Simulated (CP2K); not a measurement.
Set up this calculation in CP2K 2026.2, as the native input.

```yaml
Task: single point
Functional: PBE
Potentials_or_basis: GTH_POTENTIALS Cm GTH-PBE-q18; POTENTIAL_UZH As GTH-PBE-q5; DZVP-MOLOPT-SR-GTH, DZVP-MOLOPT-PBE-GTH basis
Density_cutoff: 6123 eV
k_mesh: 8 × 8 × 8
Occupations: fermi-dirac, width 0.05 eV
Spin: collinear spin, ferromagnetic start
Starting_moments: "[7.0, 0.0] μB"
SCF_solver: diagonalisation with k points
Quickstep_method: GPW
EPS_DEFAULT: 1.0E-10
EPS_SCF: 1.0E-6
MAX_SCF: 150
SCF_GUESS: ATOMIC
k_points_reduced_by_the_point_group: yes
Mesh_centred_on_Gamma: yes
CHOLESKY: OFF
EPS_EIGVAL: 1.0E-7
MIXING_METHOD: PULAY_MIXING
MIXING_ALPHA: 0.4
NBUFFER: 6
NGRIDS: 5
Basis_sets: Cm DZVP-MOLOPT-SR-GTH-q18, As DZVP-MOLOPT-PBE-GTH-q5
Potentials: Cm GTH-PBE-q18 of GTH_POTENTIALS, As GTH-PBE-q5 of POTENTIAL_UZH
MULTIPLICITY_of_the_start: 8
ADDED_MOS: "[15, 22]"
REL_CUTOFF_Ry: 60 Ry
MIXING_BETA_1/bohr: 1.5 1/bohr
CUTOFF_of_the_grids: 450 Ry
```

Crystal: CmAs.

```
Cm As
1.0
     4.17264    0.00000    0.00000
     2.08632    3.61361    0.00000
     2.08632    1.20454    3.40694
Cm As
1 1
Direct
  0.52265 0.51068 0.48384
  0.00092 0.99598 0.01162
```

The cell isn't the ideal one: atoms moved at random, drawn with an rms of 0.05 Å.

The input as run:

cmas_scf.inp

```
&GLOBAL
  PROJECT cmas_scf
  RUN_TYPE ENERGY_FORCE
  PRINT_LEVEL LOW
&END GLOBAL
&FORCE_EVAL
  METHOD QS
  STRESS_TENSOR ANALYTICAL
  &DFT
    BASIS_SET_FILE_NAME BASIS_MOLOPT_PSI
    BASIS_SET_FILE_NAME BASIS_MOLOPT_UZH
    POTENTIAL_FILE_NAME GTH_POTENTIALS
    UKS T
    MULTIPLICITY 8
    &MGRID
      CUTOFF 450
      REL_CUTOFF 60
      NGRIDS 5
    &END MGRID
    &QS
      METHOD GPW
      EPS_DEFAULT 1.0E-10
    &END QS
    &KPOINTS
      SCHEME MONKHORST-PACK 8 8 8
      GAMMA_CENTERED T
      SYMMETRY T
      SYMMETRY_BACKEND SPGLIB
    &END KPOINTS
    &SCF
      SCF_GUESS ATOMIC
      EPS_SCF 1.0E-6
      MAX_SCF 150
      ADDED_MOS 15 22
      CHOLESKY OFF
      EPS_EIGVAL 1.0E-7
      &DIAGONALIZATION ON
        ALGORITHM STANDARD
      &END DIAGONALIZATION
      &MIXING ON
        METHOD PULAY_MIXING
        ALPHA 0.4
        BETA 1.5
        NBUFFER 6
      &END MIXING
      &SMEAR ON
        METHOD FERMI_DIRAC
        ELECTRONIC_TEMPERATURE [K] 580.226
      &END SMEAR
    &END SCF
    &XC
      &XC_FUNCTIONAL PBE
      &END XC_FUNCTIONAL
    &END XC
    &PRINT
      &KPOINTS ON
      &END KPOINTS
      &MULLIKEN ON
      &END MULLIKEN
      &MO ON
        ENERGIES T
        OCCUPATION_NUMBERS T
        &EACH
          QS_SCF 0
        &END EACH
        ADD_LAST NUMERIC
      &END MO
      &LOWDIN ON
      &END LOWDIN
      &HIRSHFELD ON
        SHAPE_FUNCTION DENSITY
      &END HIRSHFELD
    &END PRINT
  &END DFT
  &SUBSYS
    &CELL
      A 4.1726371158 0.0000000000 0.0000000000
      B 2.0863185579 3.6136097430 0.0000000000
      C 2.0863185579 1.2045365810 3.4069439385
      PERIODIC XYZ
    &END CELL
    &COORD
      SCALED
      Cm  0.5226470000 0.5106780000 0.4838350000
      As  0.0009230000 -0.0040180000 0.0116200000
    &END COORD
    &KIND Cm
      BASIS_SET DZVP-MOLOPT-SR-GTH-q18
      POTENTIAL GTH-PBE-q18
      MAGNETIZATION 7.0
    &END KIND
    &KIND As
      BASIS_SET DZVP-MOLOPT-PBE-GTH-q5
      POTENTIAL GTH-PBE-q5
      POTENTIAL_FILE_NAME POTENTIAL_UZH
    &END KIND
    &PRINT
      &ATOMIC_COORDINATES ON
      &END ATOMIC_COORDINATES
      &CELL ON
      &END CELL
    &END PRINT
  &END SUBSYS
  &PRINT
    &FORCES ON
    &END FORCES
    &STRESS_TENSOR ON
    &END STRESS_TENSOR
  &END PRINT
&END FORCE_EVAL
```

Potentials or basis: GTH_POTENTIALS Cm GTH-PBE-q18; POTENTIAL_UZH As GTH-PBE-q5; DZVP-MOLOPT-SR-GTH, DZVP-MOLOPT-PBE-GTH basis.

Command:

```sh
$ OMP_NUM_THREADS=4 cp2k.psmp -i cmas_scf.inp -o cmas_scf.out
```

Results of the run:

```yaml
Pressure: 3.0 GPa
Largest_force: 0.556 eV/Å
Net_moment: 6.99 μB per cell
Absolute_moment: 7.29 μB per cell
Site_moments: Cm +7.23; As -0.24 μB
Mulliken_charges: Cm -0.10; As +0.10 e
Hirshfeld_charges: Cm +0.29; As -0.29 e
```

Caveat: the magnetic or orbital state may not be the lowest; Mulliken charges move with the basis; the basis of atomic orbitals isn't converged, which shifts pressures, moduli and gaps.

Wall time 4.1 min on 4 threads of Arm Neoverse V2, on a shared host, peak memory 0.73 GiB.
